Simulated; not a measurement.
# MoP (P-6m2): a series of runs

The runs below take MoP through band structure, with PBEsol, RPBE, revPBE, BLYP, r2SCAN.

Everything below comes from runs of the program. Logs are shortened: lines on timing, memory, paths and dates and some standing lists are left out, and cuts for length are marked.

### Step 1. The structure

The structure is hexagonal, space group P-6m2 (No. 187). Conventional cell: a = 3.223 Å, b = 3.223 Å, c = 3.191 Å, α = 90.00°, β = 90.00°, γ = 120.00°. Around Mo (site symmetry -6m2) lie 6 P at 2.45 Å. P (site symmetry -6m2) has 6 Mo at 2.45 Å as nearest neighbours.

### Step 2. Band structure, PBEsol

The input, input.yaml:

```yaml
crystal:
  lattice:
    - [3.223, 0.0, 0.0]
    - [-1.6115, 2.7911998764, 0.0]
    - [0.0, 0.0, 3.191]
  atoms:
    - { symbol: Mo, position: [0.0, 0.0, 0.0] }
    - { symbol: P, position: [0.3333333333, 0.6666666667, 0.5] }
hamiltonian:
  xc: pbesol
  pseudopotentials: { kind: paw }
kpoints:
  mp_grid: { grid: [10, 10, 8] }
  band_path:
    path:
      - [[0.0, 0.0, 0.0], [0.5, 0.0, 0.0], [0.3333333333, 0.3333333333, 0.0], [0.0, 0.0, 0.0], [0.0, 0.0, 0.5], [0.5, 0.0, 0.5], [0.3333333333, 0.3333333333, 0.5], [0.0, 0.0, 0.5]]
      - [[0.5, 0.0, 0.5], [0.5, 0.0, 0.0]]
      - [[0.3333333333, 0.3333333333, 0.0], [0.3333333333, 0.3333333333, 0.5]]
    npoints: 14
scf:
  occupations: { method: fermi_dirac, width: 0.05 }
  n_extra_bands: 6
output:
  forces: true
  stress: true
  eigenvalues: true
  fatbands: false
```

Potentials or basis: built-in PAW.

On the command line:

```
dft run input.yaml --threads 2 --pin off --max-ram 5632MiB --backend cpu --events-out ev --progress --plain --runs-dir out
```

Log:

```text
Warning: RAYON_NUM_THREADS=2 ignored (pool sized by the plan → 2); use --threads N
scf.n_extra_bands = 6 over 10 filled bands (N_el = 19.0): the run solves 16 bands
Engine: dft, aarch64-unknown-linux-gnu
Pseudopotentials: kind: paw
Pseudopotential: Mo, paw, valence charge 14, recommended cutoff 420 eV (normal), Mo.paw
Pseudopotential: P, paw, valence charge 5, recommended cutoff 420 eV (normal), P.paw
Functional definition: PBEsol
  exchange = pbesol_x
  correlation = pbesol_c
Crystal: 2 atoms, lattice volume = 28.706 Å³
Basis set: ecut = 420 eV, 551 PW (Γ), exchange–correlation on 48×48×48 points (8 copies of the dense FFT grid, shifted against one another)
Bands: 16, of which v1, the nominal top of the filled ones, is band 10 counted from 1 (9 counted from 0)
Symmetry: 12 space group operations
Space group: P-6m2 (ITA 187), of the structure as read, at distance tolerance 3.1e-5 Å
k-points: 70 of 800 (time reversal used)
Non-local potential: Mo, projectors of the file, l = 0: 3, l = 1: 2, l = 2: 2, l = 3: 1
Non-local potential: P, projectors of the file, l = 0: 2, l = 1: 2, l = 2: 2
PAW form: soft (Blöchl's): semilocal exchange-correlation on the pseudo side does not see the compensation charge
PAW frozen core: Mo, regenerated for the run's functional, and the local potential with it (the file was generated under x = pbe(κ = 0.804, μ = 0.2195149727645171), c = pbe(β = 0.06672455060314922))
PAW frozen core: P, regenerated for the run's functional, and the local potential with it (the file was generated under x = pbe(κ = 0.804, μ = 0.2195149727645171), c = pbe(β = 0.06672455060314922))
PAW one-centre angular grid: Mo, 590 points (default); XC on 64 Gauss nodes
PAW one-centre angular grid: P, 110 points (default); XC on 64 Gauss nodes
Initial density: superposition of atomic densities (neutral atoms: chi_scale 0, normalization atom), corrected by the library's trained network
Initial wavefunctions: pseudopotential atomic-orbital guess
Functional: x = pbesol(κ = 0.804, μ = 0.12345679012345678), c = pbesol(β = 0.046)
SCF iter   1: F=—  HF=-5639.042116 eV  |F-HF|=—  |Δ(HF+E_count)|=         —  Δρ=7.18e-3  dr2=5.79e-3  ethr=1.77e-3  ⟨swp⟩=5.9  Hψ=6524  notcnv=0
preconditioner: auto → none  [metal: Δε(μ)=0.074 eV  Ē_g=10.647 eV  σ=0.050 eV  W_gap=0.35  n_scr=8 (ndim 8)  ℏωp=23.0 eV  f_vac=0.000  D(μ)=0.48/eV (n_scr^D=0)  sad-step TF]
SCF iter   2: F=—  HF=-5639.041986 eV  |F-HF|=—  |Δ(HF+E_count)|=   1.30e-4  Δρ=4.22e-3  dr2=2.24e-3  ethr=3.05e-5  ⟨swp⟩=1.1  Hψ=1690  notcnv=0  defer=19
SCF iter   3: F=—  HF=-5639.042064 eV  |F-HF|=—  |Δ(HF+E_count)|=   7.86e-5  Δρ=4.22e-4  dr2=4.37e-5  ethr=1.18e-5  ⟨swp⟩=2.2  Hψ=1450  notcnv=0  defer=19
SCF iter   4: F=—  HF=-5639.042053 eV  |F-HF|=—  |Δ(HF+E_count)|=   1.12e-5  Δρ=6.92e-5  dr2=8.33e-7  ethr=2.30e-7  ⟨swp⟩=2.1  Hψ=1614  notcnv=0  defer=19
iter 5 did not close the SCF: its close was put off for the readings that it lacked (scf_convergence_deferred on its scf_iter line)
SCF iter   5: F=-5639.042053 eV  HF=-5639.042053 eV  |F-HF|=4.91e-8  |Δ(HF+E_count)|=   1.36e-8  Δρ=1.46e-5  dr2=6.93e-8  ethr=4.38e-9  ⟨swp⟩=2.4  Hψ=1567  notcnv=0  defer=19
SCF iter   6: F=-5639.042053 eV  HF=-5639.042053 eV  |F-HF|=7.00e-11  |Δ(HF+E_count)|=   2.46e-8  Δρ=2.64e-6  dr2=7.77e-10  ethr=3.65e-10  ⟨swp⟩=5.6  Hψ=4563  notcnv=0
SCF 1 converged in 6 iterations: F = -5639.042053 eV  dr2 = 7.77e-10
NSCF: frozen V_eff on 129 k-points
SCF converged after 6 iterations
Free energy (F): -5639.042053 eV
Harris-Foulkes:  -5639.042053 eV  (|F-HF|=7.00e-11)
Internal energy: -5639.037875 eV  (E = F + TS)
E sigma→0 (E₀):  -5639.039964 eV
Entropy (-TS):   -0.004179 eV (-2.089 meV/atom)
Fermi energy:    17.138393 eV
--- Per-component energies (eV) ---
  E_band       = -64.132797
  E_kinetic    = 517.081645
  E_local      = -1027.173429  (includes V_loc(G=0)·N_el)
  E_nonlocal   = 178.355316
  E_hartree    = 356.586190
  E_xc         = -245.968942
  E_vxc        = -292.552001  (∫ρ·V_xc dr)
  E_paw        = -3698.174324  (= ΣΔE_a)
  E_vpaw       = -153.016843  (= ΣTr[D̂ρ^β])
  E_aug_tail   = 0.000048  (compensation charges beyond the density's cutoff)
  E_ewald      = -1719.999773
  E_core_change = 0.255395  (= ΣΔE_core)
  E_smearing   = -0.004179  (= −TS)
  E_closure    = -0.000000  (closes the sum)
  Σ components = -5639.042053   (vs F -5639.042053, Δ=0.00e0)
--- Forces (eV/Å), atoms counted from 1 ---
  atom   1  Mo     0.00000000    -0.00000000     0.00000000
  atom   2  P      0.00000000    -0.00000000     0.00000000
  max |Σ_I F_I| component: 1.48e-16 eV/Å
--- Stress (GPa, compression-positive) ---
       -3.414521      -0.000000       0.000000
        0.000000      -3.414521       0.000000
        0.000000       0.000000      -4.634340
  P = ⅓ Tr σ = -3.8211 GPa (-38.211 kbar)
--- Band table (eV; the first three rows and the last of 70) ---
  k-point 0: bands = ["-43.9497", "-18.1347", "-17.9143", "-17.9143", "3.2308", "12.9339", "13.8508", "13.8508", "16.4561", "17.4294", "17.4294", "21.2920", "21.2920", "22.6508", "26.0678", "26.0678"]
  k-point 1: bands = ["-43.9468", "-18.1791", "-17.9105", "-17.9105", "3.4837", "12.6098", "13.9680", "13.9680", "16.3821", "16.8524", "16.8524", "21.6789", "21.6789", "22.8601", "25.9085", "25.9085"]
  k-point 2: bands = ["-43.9397", "-18.2849", "-17.9012", "-17.9012", "4.1850", "11.4955", "14.2593", "14.2593", "15.9370", "15.9370", "16.8260", "21.4313", "21.4313", "23.4048", "26.9017", "26.9017"]
  k-point 69: bands = ["-43.8945", "-18.3461", "-18.1443", "-18.0767", "6.3244", "10.3667", "11.4184", "13.8752", "15.7328", "18.7481", "20.4282", "20.6964", "21.5903", "22.7278", "22.7560", "27.0961"]
```

Run time: 2.8 s. Hardware: 2 threads of Arm Neoverse V2, shared host; peak memory 0.31 GiB.

Results:

```
Free energy            : -5639.0421 eV
Pressure               : -3.8 GPa
Band gap on the k mesh : none (metal or under the smearing width)
```

Levels at the corners of the path, in eV from the Fermi level:
```csv
point,band 5,band 6,band 7,band 8,band 9,band 10,band 11,band 12,band 13,band 14
Γ,-13.91,-4.20,-3.29,-3.29,-0.68,0.29,0.29,4.15,4.15,5.51
M,-11.25,-7.26,-3.92,-3.75,-1.24,-0.41,1.73,2.38,4.66,6.09
K,-10.81,-6.57,-5.26,-3.73,-1.51,-0.05,0.67,0.81,6.86,8.80
Γ,-13.91,-4.20,-3.29,-3.29,-0.68,0.29,0.29,4.15,4.15,5.51
A,-11.44,-7.85,-2.70,-2.70,-1.67,-1.67,1.33,2.96,2.96,7.86
L,-11.06,-6.13,-5.28,-4.41,-1.05,1.45,1.85,3.56,5.04,6.18
H,-10.78,-6.88,-5.69,-3.23,-1.32,1.55,3.33,4.23,4.25,4.97
A,-11.44,-7.85,-2.70,-2.70,-1.67,-1.67,1.33,2.96,2.96,7.86
L,-11.06,-6.13,-5.28,-4.41,-1.05,1.45,1.85,3.56,5.04,6.18
M,-11.25,-7.26,-3.92,-3.75,-1.24,-0.41,1.73,2.38,4.66,6.09
K,-10.81,-6.57,-5.26,-3.73,-1.51,-0.05,0.67,0.81,6.86,8.80
H,-10.78,-6.88,-5.69,-3.23,-1.32,1.55,3.33,4.23,4.25,4.97
```

Caveat: the PAW data sets come from PBE, with cores solved anew for the run's functional, which leaves a small shift of forces and pressure.

### Step 3. Band structure, RPBE

input.yaml: that of step 2 with these lines changed.

```diff
@@ -9,3 +9,3 @@
 hamiltonian:
-  xc: pbesol
+  xc: rpbe
   pseudopotentials: { kind: paw }
```

Potentials or basis: built-in PAW.

On the command line:

```
dft run input.yaml --threads 2 --pin off --max-ram 5632MiB --backend cpu --events-out ev --progress --plain --runs-dir out
```

It took 2.8 s on 2 threads of Arm Neoverse V2, shared host; peak memory 0.31 GiB.

Results (log left out):

| Property | Result |
| --- | --- |
| Free energy | -5723.2394 eV |
| Pressure | 5.5 GPa |
| Band gap on the k mesh | none (metal or under the smearing width) |

Stress tensor (GPa, compression positive):
```
5.56 0.00 0.00
0.00 5.56 0.00
0.00 0.00 5.34
```

Levels at the corners of the path, in eV from the Fermi level:
| point | band 5 | band 6 | band 7 | band 8 | band 9 | band 10 | band 11 | band 12 | band 13 | band 14 |
| --- | --- | --- | --- | --- | --- | --- | --- | --- | --- | --- |
| Γ | -13.92 | -4.16 | -3.29 | -3.29 | -0.70 | 0.28 | 0.28 | 4.15 | 4.15 | 5.60 |
| M | -11.28 | -7.24 | -3.93 | -3.71 | -1.27 | -0.42 | 1.74 | 2.39 | 4.66 | 6.13 |
| K | -10.85 | -6.55 | -5.24 | -3.75 | -1.51 | -0.06 | 0.71 | 0.82 | 6.85 | 8.80 |
| Γ | -13.92 | -4.16 | -3.29 | -3.29 | -0.70 | 0.28 | 0.28 | 4.15 | 4.15 | 5.60 |
| A | -11.47 | -7.82 | -2.71 | -2.71 | -1.66 | -1.66 | 1.36 | 2.95 | 2.95 | 7.92 |
| L | -11.08 | -6.13 | -5.28 | -4.42 | -1.02 | 1.45 | 1.87 | 3.58 | 5.09 | 6.18 |
| H | -10.81 | -6.88 | -5.69 | -3.24 | -1.29 | 1.57 | 3.32 | 4.24 | 4.31 | 4.97 |
| A | -11.47 | -7.82 | -2.71 | -2.71 | -1.66 | -1.66 | 1.36 | 2.95 | 2.95 | 7.92 |
| L | -11.08 | -6.13 | -5.28 | -4.42 | -1.02 | 1.45 | 1.87 | 3.58 | 5.09 | 6.18 |
| M | -11.28 | -7.24 | -3.93 | -3.71 | -1.27 | -0.42 | 1.74 | 2.39 | 4.66 | 6.13 |
| K | -10.85 | -6.55 | -5.24 | -3.75 | -1.51 | -0.06 | 0.71 | 0.82 | 6.85 | 8.80 |
| H | -10.81 | -6.88 | -5.69 | -3.24 | -1.29 | 1.57 | 3.32 | 4.24 | 4.31 | 4.97 |

Caveat: the PAW data sets come from PBE, with cores solved anew for the run's functional, which leaves a small shift of forces and pressure.

(Part 1 of 2 ends here.)
